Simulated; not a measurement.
CdTe, DFT, r2SCAN, all-electron LAPW, scalar-relativistic, run on 1 thread of Intel(R) Xeon(R) Platinum 8488C (Sapphire Rapids) on a shared host.

The cell is the one relaxed in the Materials Project (mp-406), not relaxed further here; entries there can be hypothetical. The listed cell was then made from it by scaling, straining or moving an atom.

Command: `dft run input.yaml --threads 1 --pin off --max-ram 2048MiB --backend cpu --events-out ev --progress --plain --runs-dir out`

```yaml
crystal:
  lattice:
    - [0.0, 3.2377552326, 3.2377552326]
    - [3.2377552326, 0.0, 3.2377552326]
    - [3.2377552326, 3.2377552326, 0.0]
  atoms:
    - { symbol: Cd, position: [0.0, 0.0, 0.0] }
    - { symbol: Te, position: [0.75, 0.75, 0.75] }
kpoints:
  mp_grid: { grid: [7, 7, 7] }
scf:
  occupations: { method: fermi_dirac, width: 0.01 }
hamiltonian:
  xc: r2scan
  pseudopotentials: { kind: all_electron, lapw: { basis_error: 0.0005 } }
output:
  forces: true
  stress: true
  eigenvalues: true
```

Task: How large is the problem that the program sets up?

Result: 20 irreducible k-points, 725 plane waves at Γ, 27 bands.

Task: About how long does it take?

Result: 17 s of wall time for 7 SCF iterations. Times on shared machines scatter by tens of per cent.

Task: And the same cell and mesh by PAW with the default files, asked for forces, stress, eigenvalues, efg, on the same hardware?

Result: 7.6 s.
